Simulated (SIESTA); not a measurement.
## CuPt under changes of volume

One of the cells (13.644 Å³/atom); the others are scaled copies at fixed shape and fractional positions:

```
Pt Cu
1.0
     1.36230    0.78652    4.24445
    -1.36230    0.78652    4.24445
     0.00000   -1.57305    4.24445
Pt Cu
1 1
Direct
  0.50000 0.50000 0.50000
  0.00000 0.00000 0.00000
```

The cell comes from a database or a generator and needn't be the stable form of this composition.

| Item | Value |
| --- | --- |
| Program | SIESTA 5.4.2 |
| Functional | LDA |
| Potentials or basis | PseudoDojo 0.4 standard (LDA files) |
| Basis | DZP (energy shift 0.003 Ry; two zetas on semicore shells) |
| Grid cutoff | 800 Ry |
| Energy shift | 0.003 Ry |
| k mesh | 11 × 11 × 11 |
| Occupations | fermi-dirac, width 0.05 eV |
| Spin | no spin polarisation |

| volume (Å³/atom) | energy over the lowest point (meV/atom) | pressure (GPa) |
| --- | --- | --- |
| 12.825 | ? | ? |
| 13.098 | 0.00 | 1.2 |
| 13.371 | 2.40 | -3.9 |
| 13.644 | 12.95 | -8.4 |
| 13.916 | 30.69 | -12.3 |
| 14.189 | 54.76 | -15.8 |
| 14.462 | 84.36 | -18.8 |

What does the run at 12.825 Å³/atom give?

Energy over the lowest point 6.90 meV/atom; pressure 7.0 GPa.

Worked out: A Birch-Murnaghan fit of order 3 (a polynomial in V^(-2/3)) to the other rows has its minimum at 13.16 Å³/atom with B0 = V·E''(V) = 257 GPa and B' = 5.3 at fixed shape and positions, which overstates the stiffness. It gives 6.98 meV/atom at 12.825 Å³/atom, against the run's 6.90, and -dE/dV = 7.1 GPa, against 7.0.

Energies are extrapolated to zero smearing.

Caveats: short orbitals over semicore shells can move pressures by several GPa; the basis of atomic orbitals isn't converged, which shifts pressures, moduli and gaps.

Cost: 7 timed runs behind this (LDA single point; inputs of 2 atoms) took 2.3 to 2.7 min of wall time each (median 2.5 min), on one thread of Arm Neoverse V1. Launch command of the longest: `siesta CuPt.fdf > CuPt.out 2>&1`. The hosts were shared with other jobs.
